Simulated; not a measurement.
Trends among crystals of one structure type (Fm-3m)

All 4 crystals share space group Fm-3m (No. 225) and the same kinds of sites, 2 atoms in the primitive cell. They are database entries and needn't be the stable phases. The set is a selection: crystals with an unstable lattice, a very soft shear in a metal or doubtful stress slopes were left out. Cells are relaxed by PAW under the functional.

Quantity: elastic moduli (Hill averages, relaxed ions; θ_D from sound speeds over directions). Level: PBEsol, all-electron LAPW, scalar-relativistic.

| crystal | cell (conventional) | k mesh | smearing (eV) | B (GPa) | G (GPa) | C11 (GPa) | C44 (GPa) | ν | θ_D (K) |
| --- | --- | --- | --- | --- | --- | --- | --- | --- | --- |
| LuSe | a = 5.553 Å | 14×14×14 | 0.10 | 92.8 | 31.7 | 238 | 9.1 | 0.347 | 177 |
| PbSe | a = 6.103 Å | 14×14×14 | none | ? | ? | ? | ? | ? | ? |
| InTe | a = 6.163 Å | 14×14×14 | 0.10 | 47.8 | 15.0 | 81.4 | 10.5 | 0.358 | 158 |
| SnTe | a = 6.289 Å | 12×12×12 | none | 47.3 | 30.9 | 137 | 17.2 | 0.232 | 215 |

**Question.** What did the calculation give for PbSe?

**Answer.** B = 53.8 GPa, G = 30.3 GPa, C11 = 138 GPa, C44 = 17.6 GPa, ν = 0.263, θ_D = 197 K.

Known limits: responses of metals move with mesh and smearing (LuSe, InTe); the softest shear constant rests on one k mesh, and a soft shear can herald a distortion on cooling (LuSe, InTe); no spin-orbit coupling on heavy atoms (PbSe); the gap is tiny at this level, and band order or a closed gap can change these values (PbSe, SnTe); rock-salt SnTe distorts to a rhombohedral form at low temperature, and its gap hangs on spin-orbit coupling (SnTe).

Timing: 4 timed runs behind this (PBEsol elastic-constant; inputs of 2 atoms) took 3 to 10 min of wall time each, on one thread of various Arm Neoverse and Intel Xeon processors. Launch command: `dft run input.yaml --threads 1 --pin off --max-ram 2560MiB --backend cpu --events-out ev --progress --plain --runs-dir out`. The hosts were shared, so the times are rough. The program was a development build.
